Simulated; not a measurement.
SnP: reading a single point

```
Sn P
1.0
     0.00000    3.85549    0.00000
     3.85549    0.00000    0.00000
     1.92775    1.92775   -3.00056
Sn P
1 1
Cartesian
  0.0000 0.0000 0.0000
  1.9277 1.9277 -0.4321
```

Method: PBE, no spin polarisation; PAW, plane waves to 420 eV, 11×11×11 Γ-centred mesh, fermi-dirac occupations (width 0.1 eV), atoms fixed.

**Formation energy.** -0.02 eV an atom against the elements' usual phases (free molecules for gases, crystals otherwise, with no correction for O₂ or N₂), too near zero to call. Relaxing would lower it.
**Forces.** The largest is on Sn1 (and as large on other atoms): 0.33 eV/Å, components (0.00, 0.00, -0.33). It makes 180° with the line to a nearest neighbour, P2 at 2.57 Å, pointing away from it.
**Electronic structure.** It is a metal, with about 0.56 states/eV a cell as the mean within 0.25 eV of the Fermi level, mostly P p (37 %), Sn p (32 %) and Sn s (22 %).
**Stress.** The pressure is 1.7 GPa (compression positive), so with the atoms held at these fractions the cell would first expand. The principal stresses 0.6, 0.6, 4.0 GPa differ, so its shape would change too.

Origin: a database entry at a rescaled volume.

Timing: the run behind this (2 atoms in its input) needed 29 s of wall time on one thread (processor not recorded). The program was a development build.
